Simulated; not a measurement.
**CaH₄Se₂O₉ — 43Ca NMR of the central transition**

Cell: a Materials Project structure (computed, not necessarily an observed phase), taken as it stands.

```xyz
64
Lattice="5.9108 0.0000 0.0000 0.0000 15.4544 0.0000 -0.3065 0.0000 8.3288" Properties=species:S:1:pos:R:3 pbc="T T T"
Ca    1.1632    6.1303    4.7918
Ca    4.2879   13.8575    7.7015
Ca    4.4411    9.3241    3.5371
Ca    1.3164    1.5969    0.6273
H     3.1297    4.5109    0.8334
H     2.6279   12.2381    3.3310
H     2.4746   10.9435    7.4954
H     2.9764    3.2163    4.9978
H     4.4055    7.6015    0.1849
H     1.3520   15.3287    3.9796
H     1.1988    7.8529    8.1440
H     4.2523    0.1257    4.3493
H     0.8090    3.2036    5.7266
H     4.6421   10.9308    6.7666
H     4.7953   12.2508    2.6022
H     0.9623    4.5236    1.5622
H     0.7855    3.1722    4.1678
H     4.6656   10.8994    8.3254
H     4.8188   12.2822    4.1610
H     0.9387    4.5550    0.0034
Se    4.2009    5.7110    2.4552
Se    1.5567   13.4382    1.7092
Se    1.4034    9.7434    5.8736
Se    4.0476    2.0162    6.6196
Se    4.2739    6.5671    6.4352
Se    1.1771   14.2943    6.0580
Se    1.3304    8.8873    1.8936
Se    4.4272    1.1601    2.2708
O     4.2354    7.3185    2.0110
O     1.5222   15.0457    2.1534
O     1.3689    8.1359    6.3178
O     4.0821    0.4087    6.1754
O     2.8780    5.2926    3.3424
O     2.8795   13.0198    0.8220
O     2.7263   10.1618    4.9864
O     2.7248    2.4346    7.5069
O     5.6633    5.2081    3.0519
O     0.0943   12.9353    1.1125
O    -0.0590   10.2463    5.2769
O     5.5100    2.5191    7.2163
O     4.0874    4.8210    0.9494
O     1.6702   12.5482    3.2150
O     1.5169   10.6334    7.3794
O     3.9341    2.9062    5.1139
O     5.6348    5.6692    6.7372
O    -0.1838   13.3964    5.7561
O    -0.0305    9.7852    1.5917
O     5.7881    2.0580    2.5728
O     2.8673    5.7112    6.4810
O     2.5837   13.4384    6.0122
O     2.7370    9.7432    1.8478
O     3.0206    2.0160    2.3166
O     4.5143    7.3315    4.9764
O     0.9367   15.0587    7.5168
O     1.0900    8.1229    3.3524
O     4.6676    0.3957    0.8120
O     4.1983    7.9217    7.5668
O     1.2527    0.1945    4.9264
O     1.4060    7.5327    0.7620
O     4.3516   15.2599    3.4024
O     1.2538    3.5808    4.9283
O     4.1973   11.3080    7.5649
O     4.3505   11.8736    3.4005
O     1.4070    4.1464    0.7639
```

Atom numbers follow the list; atoms alike are taken as one site, whose name carries the number of the first.

All values are calculated (DFT, PBE, plane waves and PAW, scalar-relativistic, 420 eV cutoff, Γ-centred 4×2×3 k-points, Fermi–Dirac smearing 0.02 eV), not measured.

43Ca has I = 7/2 and Q = -40.80 mb (Pyykkö 2018); at 7.05 T its Larmor frequency is ν₀ = 20.2 MHz. Only the quadrupole interaction is simulated: positions count from each site's isotropic chemical shift, and J coupling is left out, as are shift anisotropy and dipolar coupling, which fast spinning averages.

**Question.** Give C_Q, η, the quadrupolar product P_Q = |C_Q|(1 + η²/3)^½, the second-order isotropic shift and the breadth of the pattern (fast magic-angle spinning) for each Ca site.

**Answer.** 

```tsv
site	first shell	C_Q (MHz)	η	P_Q (MHz)	δ_QIS (ppm)	breadth (kHz)
Ca	8 O at 2.40–2.83 Å	1.37	0.46	1.41	-12.5	0.586
```

δ_QIS = −(ν_Q²/30ν₀²)[I(I+1) − 3/4](1 + η²/3) × 10⁶ ppm with ν_Q = 3|C_Q|/[2I(2I−1)]; it falls as 1/B₀² in ppm, and the breadth as 1/B₀ in kHz.

The largest force is 0.4 eV/Å, so the atoms aren't at the calculated equilibrium and relaxing them would move these values.

Cost: the run behind this (64 atoms in its input) took 3.6 min (wall time) on one thread of Intel Xeon Platinum 8488C (Sapphire Rapids), with a peak memory of 2.4 GiB. The command was `dft run input.yaml --threads 1 --pin off --max-ram 3072MiB --backend cpu --events-out ev --progress --plain --runs-dir out`. The host was shared, and the program was a development build.
